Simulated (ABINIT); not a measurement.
## TiSe in ABINIT: convergence with pawecutdg

Input of the first run (pawecutdg 15 Ha); the others differ in this setting and in those tied to it:

run.abi

```
pp_dirpath "./"
pseudos "Se.GGA_PBE-JTH.xml, Ti.GGA_PBE-JTH.xml"

acell 3.559 3.559 6.22 Angstrom
rprim
     1.0000000000     0.0000000000     0.0000000000
    -0.5000000000     0.8660254038     0.0000000000
     0.0000000000     0.0000000000     1.0000000000
ntypat 2
znucl 34 22
natom 4
typat 1 1 2 2
xcart
     1.7795000002     1.0273948039     4.6650000000
    -0.0000000002     2.0547896082     1.5550000000
     0.0000000000     0.0000000000     3.1100000000
     0.0000000000     0.0000000000     0.0000000000 Angstrom

ecut 15.0
pawecutdg 15.0
pawxcdev 0

kptopt 1
ngkpt 9 9 5
nshiftk 1
shiftk 0.0 0.0 0.0

ixc 11

nband 22
occopt 3
tsmear 0.00367493

nstep 100
tolvrs 1.0e-9

iomode 3
prtwf 0
prtden 0
prteig 0
prtebands 0
enunit 2
```

Potentials or basis: JTH PAW PBE v2.0.

Run with:

```bash
$ abinit run.abi > log 2>&1
```

Hardware: 1 thread of Arm Neoverse V2, with other jobs on the host.

```
pawecutdg  energy less the tightest run, at zero smearing (meV/atom)  pressure (GPa)  SCF cycles  CPU time (s)  peak memory (GiB)
    15 Ha                                                      -4.21            5.34          14            40               0.12
       18                                                       2.33            5.14          14            40               0.12
     22.5                                                      -0.59            4.92          14            40               0.12
       27                                                      -0.11            5.11          14            40               0.13
       33                                                       0.31            4.97          14            40               0.13
     40.5                                                      -0.32            4.99          14            40               0.14
     49.5                                                       0.00            5.00          14            40               0.16
```

Against the tightest run, the energy stays within 1 meV/atom from 22.5 on; the pressure stays within 0.1 GPa from 33 on. The tightest run that finished is the yardstick and may itself not be fully converged.
